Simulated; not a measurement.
A relaxed cell of Ca3SnO is given with its symmetry left out. The cell was found from a structure generator's guess, not taken from experiment.

The calculation used an electronic-structure code, DFT PBE, scalar-relativistic, plane waves, PAW. Cutoff 420 eV, Γ-centred mesh, Gaussian smearing, no spin polarisation.

```
CELL_PARAMETERS angstrom
3.44968 -3.98195 0.00000
3.44968 3.98195 0.00000
0.00000 0.00000 6.05113
ATOMIC_POSITIONS crystal
Ca 0.74993 0.25007 0.50000
Ca 0.25007 0.74993 0.50000
Ca 0.50000 0.50000 0.00000
Sn 0.00000 0.00000 0.00000
O 0.00000 0.00000 0.50000
```

Energies over the elements count from the elements' standard structures at the same level (O₂ as a molecule), with no fitted energy shifts. The references include grey tin.

Task: What space group does it have?

Result: Cmmm (No. 65). Conventional cell: a = 6.899 Å, b = 7.964 Å, c = 6.051 Å. Around Ca on a site of symmetry m2m lie 1 O at 1.99 Å, 4 Ca at 3.45–3.62 Å and 2 Sn at 3.62 Å; Ca on a site of symmetry mmm is surrounded by 2 Sn at 3.45 Å, 4 Ca at 3.62 Å and 2 Sn at 3.98 Å; Sn has 2 O at 3.03 Å, 6 Ca at 3.45–3.62 Å and 2 Ca at 3.98 Å; O has 2 Ca at 1.99 Å and 2 Sn at 3.03 Å.

Task: How far does it lie from the elements in energy?

Result: −0.59 eV/atom.

Task: Is it a metal?

Result: Yes, bands cross the Fermi level on the 8×8×6 mesh.

The last run used an 8×8×6 mesh (in the run's order of axes) for its 5-atom cell and Gaussian smearing of 0.10 eV. Symmetry constrained the relaxation, so the result can be a saddle point. Another cell of Ca3SnO relaxed alike, in Pm-3m (a cell as deposited in COD), lies 1.04 eV/atom lower, so this cell isn't the stable form at this level.

Wall-clock times with 5 atoms in the input, where recorded: PBE single point, 1.9 s; PBE cell relaxation (3 runs), 14 to 70 s each. They ran on one thread of Intel Xeon 6975P-C (Granite Rapids). Launch command: `dft run input.yaml --threads 1 --pin off --max-ram 2560MiB --backend cpu --events-out ev --progress --plain --runs-dir out`. This isn't a like-for-like benchmark. The hosts were shared with other jobs. The program was a development build.
